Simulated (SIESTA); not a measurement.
CuPd (Skaergaardite):

```xyz
2
Lattice="2.9880 0.0000 0.0000 0.0000 2.9880 0.0000 0.0000 0.0000 2.9880" Properties=species:S:1:pos:R:3 pbc="T T T"
Pd    1.4940    1.4940    1.4940
Cu    0.0000    0.0000    0.0000
```

| Quantity | Value |
| --- | --- |
| Program | SIESTA 5.4.2 |
| Task | single point |
| Functional | PBE |
| Potentials or basis | PseudoDojo 0.4 standard (PBE files) |
| Basis | DZP (energy shift 0.002 Ry) |
| Grid cutoff | 800 Ry |
| Energy shift | 0.002 Ry |
| k mesh | 9 × 9 × 9 |
| Occupations | fermi-dirac, width 0.05 eV |
| Spin | no spin polarisation |

On this cell: pressure 5.5 GPa; largest force zero by symmetry; band gap on the k mesh none (metal or under the smearing width).

The same run follows on a disturbed copy (atoms moved at random, drawn with an rms of 0.05 Å):

```xyz
2
Lattice="2.9880 0.0000 0.0000 0.0000 2.9880 0.0000 0.0000 0.0000 2.9880" Properties=species:S:1:pos:R:3 pbc="T T T"
Pd    1.4926    1.4621    1.5148
Cu   -0.0417   -0.0369   -0.0162
```

What changes?

The energy (extrapolated to zero smearing) moves by +5.4 meV/atom; pressure 5.7 GPa; largest force 0.406 eV/Å; band gap on the k mesh none (metal or under the smearing width).

Forces in eV/Å, atoms in the order of the input:
```
Pd  -0.297 -0.037 -0.274
Cu   0.296  0.036  0.275
```

Stress tensor (GPa, compression positive):
```
5.62 0.04 0.17
0.04 5.75 0.04
0.17 0.04 5.61
```

Caveats: semicore shells carry a single zeta, which can move pressures by several GPa and volumes by a few percent; the basis of atomic orbitals isn't converged, which shifts pressures, moduli and gaps.

Time and hardware: of two timed runs behind this (PBE single point; inputs of 2 atoms), the shorter took 90 s of wall time and the longer 95 s, on one thread of Arm Neoverse V1. Launch command of the longer: `siesta CuPd.fdf > CuPd.out 2>&1`. The hosts were shared with other jobs, which can slow a run.
